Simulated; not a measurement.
NiO2:

```
CELL_PARAMETERS angstrom
1.40213 0.80952 6.97429
-1.40213 0.80952 6.97429
0.00000 -1.61904 6.97429
ATOMIC_POSITIONS crystal
Ni 0.00000 0.00000 0.00000
O 0.37879 0.37879 0.37879
O 0.62121 0.62121 0.62121
```

The cell comes from a database or a generator and needn't be the stable form of this composition.

| Quantity | Value |
| --- | --- |
| Program | unnamed code |
| Task | single point |
| Functional | PBE |
| Potentials or basis | all-electron LAPW, scalar-relativistic |
| Cutoff | 474 eV (chosen from the basis error) |
| Basis error allowed | 0.001 eV/atom |
| k mesh | 11 × 11 × 11 |
| Occupations | fermi-dirac, width 0.05 eV |
| Spin | collinear spin, ferromagnetic start |
| Starting moments | [1.0, 0.0, 0.0] μB |

On this cell: pressure 0.9 GPa; largest force 0.031 eV/Å; net moment 0.00 μB per cell; band gap on the k mesh 1.33 eV, indirect (least direct gap 1.58 eV).

The same run follows on a disturbed copy (atoms moved at random, drawn with an rms of 0.05 Å):

```
Ni O
1.0
     1.40213    0.80952    6.97429
    -1.40213    0.80952    6.97429
     0.00000   -1.61904    6.97429
Ni O
1 2
Direct
  0.99275 0.01560 0.99913
  0.39311 0.37454 0.36682
  0.61628 0.61264 0.62992
```

What changes?

The energy moves by +43.7 meV/atom; pressure 0.8 GPa; largest force 2.656 eV/Å; net moment 0.00 μB per cell; band gap on the k mesh 1.18 eV, indirect (least direct gap 1.39 eV).

Forces on the atoms (eV/Å):
```
Ni   1.233  0.011 -2.352
O   -0.886 -0.361  1.091
O   -0.347  0.350  1.261
```

Stress tensor (GPa, compression positive):
```
 2.67  0.86 -1.43
 0.86  0.97 -2.30
-1.43 -2.30 -1.18
```

Caveats: an odd mesh through Γ misses points on the zone boundary, where band edges often lie; the starting moments weren't kept.

Time and hardware: of two timed runs behind this (PBE single point; inputs of 3 atoms), the shorter took 27 s of wall time and the longer 5 min, on 4 threads of Intel Xeon 6975P-C (Granite Rapids). Launch command: `dft run input.yaml --threads 4 --pin off --max-ram 12288MiB --backend cpu --events-out ev --progress --plain --runs-dir out`. The hosts were shared, and the program was a development build.
